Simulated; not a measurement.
Space group I4/mmm (No. 139). a = 3.829 Å, b = 3.829 Å, c = 8.756 Å, α = 90.00°, β = 90.00°, γ = 90.00°
| atom | site | symmetry | x | y | z |
| --- | --- | --- | --- | --- | --- |
| Ta | 2a | 4/mmm | 0.0000 | 0.0000 | 0.0000 |
| Ga | 2b | 4/mmm | 0.5000 | 0.5000 | 0.0000 |
| Ga | 4d | -4m2 | 0.0000 | 0.5000 | 0.2500 |

Equation of state of this TaGa$_{3}$ structure (not necessarily the ground state), with shape and atoms relaxed at each volume where symmetry leaves them free. It has no gap at any of these volumes. All numbers below come from DFT PBE, scalar-relativistic, plane waves, PAW.

Cutoff 420 eV; k points 16×16×16 on the computed 4-atom cell (Γ-centred); Gaussian smearing, width 0.10 eV; no spin polarisation.

```tsv
V (Å³/atom)	E − E(largest V) (meV/atom)	P (GPa)
15.086	5.14	8.98
15.567	-14.28	4.11
16.048	-20.30	0.01
16.530	-14.93	-3.45
17.011	0.00	-6.36
```

Question: Fit a third-order Birch–Murnaghan equation to E(V).

Answer: V0 = 16.05 Å³/atom, B0 = 126 GPa, B0' = 4.6.

Spin-orbit coupling is left out, which matters for the bands of heavy elements.

Cost: 5 runs of about 13 core-minutes in all, on AMD EPYC 7R43 (Zen 3) (shared hosts).